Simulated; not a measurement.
# How much do the gradients of AlH3 depend on the method?

Cell: a Materials Project structure (computed, not necessarily an observed phase), ions relaxed with PBE at fixed cell.

```
Al H
1.0
     3.23396   -5.51647    0.00000
     3.23396    5.51647    0.00000
     0.00000    0.00000    6.53961
Al H
6 18
Direct
  0.50000 0.00000 0.00000
  0.00000 0.50000 0.00000
  0.50000 0.50000 0.00000
  0.50000 0.00000 0.50000
  0.00000 0.50000 0.50000
  0.50000 0.50000 0.50000
  0.20556 0.40858 0.05462
  0.59142 0.79444 0.05462
  0.78681 0.21319 0.06012
  0.54746 0.45254 0.25000
  0.00820 0.58559 0.25000
  0.41441 0.99180 0.25000
  0.78681 0.21319 0.43988
  0.20556 0.40858 0.44538
  0.59142 0.79444 0.44538
  0.40858 0.20556 0.55462
  0.79444 0.59142 0.55462
  0.21319 0.78681 0.56012
  0.58559 0.00820 0.75000
  0.99180 0.41441 0.75000
  0.45254 0.54746 0.75000
  0.21319 0.78681 0.93988
  0.40858 0.20556 0.94538
  0.79444 0.59142 0.94538
```

Atom numbers follow the list; atoms alike are taken as one site, whose name carries the number of the first.

First run. The numbers come from a DFT calculation (PBE, plane waves and PAW, scalar-relativistic, 420 eV cutoff, Γ-centred 5×5×5 k-points, Fermi–Dirac smearing 0.02 eV).

| site | atom | V_zz (10²¹ V/m²) | η |
| --- | --- | --- | --- |
| Al1 | 1 | -0.078 | 0.39 |
| Al3 | 3 | 0.19 | 0.71 |
| H7 | 7 | 1.24 | 0.19 |
| H9 | 9 | 1.30 | 0.15 |
| H10 | 10 | 1.31 | 0.13 |
| H11 | 11 | 1.31 | 0.12 |

Second run. The same atoms and settings, except that the functional is r2SCAN and the cutoff is 500 eV.

Problem. What does the second run give?

Solution. 

```csv
site,atom,V_zz,η,change of V_zz
Al1,1,-0.079,0.42,0.00
Al3,3,0.19,0.61,0.00
H7,7,1.25,0.18,+0.01
H9,9,1.31,0.14,+0.01
H10,10,1.33,0.13,+0.02
H11,11,1.33,0.11,+0.02
```

No V_zz moves by more than 0.02. In per cent, |V_zz| changes by +1 on H (all sites that start above 0.5).

For the second run: With these PAW files V_zz is typically within 2 to 3 % of all-electron values, but misses above 10 % occur on Al.

Of two timed runs behind this (inputs of 24 atoms), the shorter needed 43 s of wall time and the longer 49 s, on one thread of Arm Neoverse V1. Launch command: `dft run input.yaml --threads 1 --pin off --max-ram 2560MiB --backend cpu --events-out ev --progress --plain --runs-dir out`. The hosts were shared, and the program was a development build.
